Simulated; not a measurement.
Crystal: Te2Mo.

```
Te Mo
1.0
     6.33000    0.00000    0.00000
     0.00000    3.46900    0.00000
    -0.94679    0.00000   13.82762
Te Mo
8 4
Direct
  0.94370 0.75000 0.60450
  0.05630 0.25000 0.39550
  0.90300 0.25000 0.85140
  0.09700 0.75000 0.14860
  0.41120 0.75000 0.89550
  0.58880 0.25000 0.10450
  0.44320 0.25000 0.64840
  0.55680 0.75000 0.35160
  0.81670 0.75000 0.99260
  0.18330 0.25000 0.00740
  0.68190 0.25000 0.49340
  0.31810 0.75000 0.50660
```

| Item | Value |
| --- | --- |
| Program | unnamed code |
| Task | relaxation of cell and atoms |
| Functional | RPBE |
| Potentials or basis | built-in PAW |
| Cutoff | 420 eV (not typed: the program's choice for these potentials) |
| k mesh | 4 × 8 × 2 |
| Occupations | fermi-dirac, width 0.05 eV |
| Spin | no spin polarisation |

At the start: volume 25.30 Å³/atom.

Q: How do energy, volume and symmetry change on relaxing?

A: It ends after 20 steps and the volume is 35.97 Å³/atom (+42.2 %); space group P2_1/m (No. 11, to 0.05 Å).

The path:
| step | energy change (eV) | largest force (eV/Å) | volume (Å³) |
| --- | --- | --- | --- |
| 1 | 0.0000 | 0.2431 | 303.64 |
| 2 | -0.1238 | 0.5580 | 347.75 |
| 3 | -0.4153 | 0.0982 | 341.59 |
| 4 | -0.5241 | 0.0940 | 352.14 |
| 5 | -0.5585 | 0.0642 | 364.96 |
| 6 | -0.5615 | 0.0221 | 363.45 |
| 7 | -0.5617 | 0.0056 | 363.11 |
| 8 | -0.6119 | 0.0058 | 363.11 |
| 9 | -0.6403 | 0.0202 | 371.30 |
| 10 | -0.6768 | 0.0171 | 386.27 |
| 11 | -0.6921 | 0.0082 | 401.95 |
| 12 | -0.6918 | 0.0238 | 406.67 |
| 13 | -0.6922 | 0.0034 | 405.72 |
| 14 | -0.7048 | 0.0033 | 405.72 |
| 15 | -0.7079 | 0.0336 | 413.19 |
| 16 | -0.7073 | 0.0725 | 429.00 |
| 17 | -0.7093 | 0.0237 | 428.66 |
| 18 | -0.7094 | 0.0008 | 430.01 |
| 19 | -0.7091 | 0.0028 | 431.62 |
| 20 | -0.7128 | 0.0026 | 431.62 |

Final structure:
```cif
data_structure
_symmetry_space_group_name_H-M 'P 1'
_symmetry_Int_Tables_number 1
_cell_length_a 6.4280
_cell_length_b 3.4990
_cell_length_c 19.1958
_cell_angle_alpha 90.000
_cell_angle_beta 91.367
_cell_angle_gamma 90.000
_cell_volume 431.62
loop_
_atom_site_label
_atom_site_type_symbol
_atom_site_fract_x
_atom_site_fract_y
_atom_site_fract_z
_atom_site_occupancy
Te1 Te 0.93526 0.75000 0.57710 1
Te2 Te 0.06474 0.25000 0.42290 1
Te3 Te 0.91295 0.25000 0.89222 1
Te4 Te 0.08705 0.75000 0.10778 1
Te5 Te 0.42428 0.75000 0.92290 1
Te6 Te 0.57572 0.25000 0.07710 1
Te7 Te 0.42831 0.25000 0.60778 1
Te8 Te 0.57169 0.75000 0.39222 1
Mo1 Mo 0.81835 0.75000 0.99517 1
Mo2 Mo 0.18165 0.25000 0.00483 1
Mo3 Mo 0.68096 0.25000 0.49516 1
Mo4 Mo 0.31904 0.75000 0.50484 1
```

Caveat: the volume moved by over 15 %; the plane-wave basis is chosen anew once the cell has moved, so the energies of steps on either side of that aren't comparable; this functional lacks dispersion, which binds the layers, so the pressure and a relaxed spacing across them are unreliable, and here the layers came unbound; the volume moved by +42 % from the deposited cell, more than functionals usually miss; the PAW data sets come from PBE, with cores solved anew for the run's functional, which leaves a small shift of forces and pressure.

Run time: the RPBE cell relaxation behind this (12 atoms in its input) took 13 min (wall time) on 4 threads of Intel Xeon at 2.5 GHz (Skylake/Cascade Lake), with a peak memory of 2.1 GiB. Command: `dft run input.yaml --threads 4 --pin off --max-ram 11264MiB --backend cpu --events-out ev --progress --plain --runs-dir out`. The host was shared with other jobs. The program was a development build.
